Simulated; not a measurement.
CaZn: a run of the program with trial settings.

```yaml
crystal:
  lattice:
    - [0.0, 3.088715, 3.088715]
    - [3.088715, 0.0, 3.088715]
    - [3.088715, 3.088715, 0.0]
  atoms:
    - { symbol: Ca, position: [0.0, 0.0, 0.0] }
    - { symbol: Zn, position: [0.5, 0.5, 0.5] }
basis:
  ecutwfc: 420
kpoints:
  mp_grid: { grid: [4, 4, 4] }
hamiltonian:
  xc: pbe
  hubbard: { sites: [{ species: Zn, l: d, u_eff: 5.5 }] }
  dispersion: d3bjatm
scf:
  occupations: { method: fermi_dirac, width: "100 K" }
  mixing: { preconditioner: kerker_dos }
  initial_density: { chi_scale: 0, normalization: atom }
  max_iter: 56
output:
  forces: true
  stress: true
  eigenvalues: true
```

Command:

```bash
dft run input.yaml --threads 1 --pin off --max-ram 1331MiB --backend cpu --events-out ev --progress --plain --runs-dir out
```

From the log (HF is the Harris–Foulkes energy, dr2 the density residual in eV):

```text
Ca: projections on atomic orbitals take those of the free atom [Ne] 3s2 3p6 4s2, of charge +0.00 (hamiltonian.pseudopotentials.projection_atoms); the dataset's partial waves leave at most 2.9e-7 of an orbital's norm unspanned inside its sphere
Zn: projections on atomic orbitals take those of the free atom [Ar] 3d10 4s2, of charge +0.00 (hamiltonian.pseudopotentials.projection_atoms); the dataset's partial waves leave at most 6.8e-7 of an orbital's norm unspanned inside its sphere
Pseudopotential: Ca, paw, valence charge 10, recommended cutoff 420 eV (normal)
Pseudopotential: Zn, paw, valence charge 12, recommended cutoff 420 eV (normal)
Crystal: 2 atoms, lattice volume = 58.934 Å³
Basis set: ecut = 420 eV, 1139 PW (Γ), exchange–correlation on 60×60×60 points (8 copies of the dense FFT grid, shifted against one another)
Bands: 15, of which v1, the nominal top of the filled ones, is band 11 counted from 1 (10 counted from 0)
Symmetry: 48 space group operations
Space group: Fm-3m (ITA 225), of the structure as read, at distance tolerance 3.9e-5 Å
k-points: 8 of 64
Initial density: superposition of atomic densities
SCF iter   1: HF=-5136.482239 eV  Δρ=2.16e-2  dr2=3.04e-1
SCF iter   2: HF=-5136.438807 eV  Δρ=1.20e-2  dr2=1.32e-1
SCF iter   3: HF=-5136.416947 eV  Δρ=1.07e-2  dr2=1.05e-1
SCF iter   4: HF=-5136.385729 eV  Δρ=4.51e-3  dr2=1.87e-2
   ...
SCF iter  10: HF=-5136.385152 eV  Δρ=2.96e-5  dr2=4.21e-7
SCF iter  11: HF=-5136.385152 eV  Δρ=1.53e-5  dr2=1.75e-7
SCF iter  12: F=-5136.385152 eV  HF=-5136.385152 eV  Δρ=9.43e-6  dr2=6.03e-8
SCF 1 converged in 12 iterations: F = -5136.385152 eV  dr2 = 6.03e-8
SCF converged after 12 iterations
Free energy (F): -5136.385152 eV
E sigma→0 (E₀):  -5136.384239 eV
Entropy (-TS):   -0.001826 eV (-0.913 meV/atom)
Fermi energy:    6.117320 eV
--- Forces (eV/Å), atoms counted from 1 ---
  atom   1  Ca     0.00000000    -0.00000000     0.00000000
  atom   2  Zn     0.00000000    -0.00000000     0.00000000
--- Stress (GPa, compression-positive) ---
       -1.473621       0.000000      -0.000000
        0.000000      -1.473621       0.000000
        0.000000       0.000000      -1.473621
  P = ⅓ Tr σ = -1.4736 GPa (-14.736 kbar)
```

The inputs are trials, many of them unsound on purpose. Their numbers show the effect of the settings and aren't properties of the material. Under a U the state reached may not be the lowest.

Wall time of the runs with 2 atoms in the input: PBE single point, 1.9 s; PBE+D3(BJ)+ATM+U single point, 3.1 s. They ran on one thread (processor not recorded). Each time covers all that its run computed. The program was a development build.
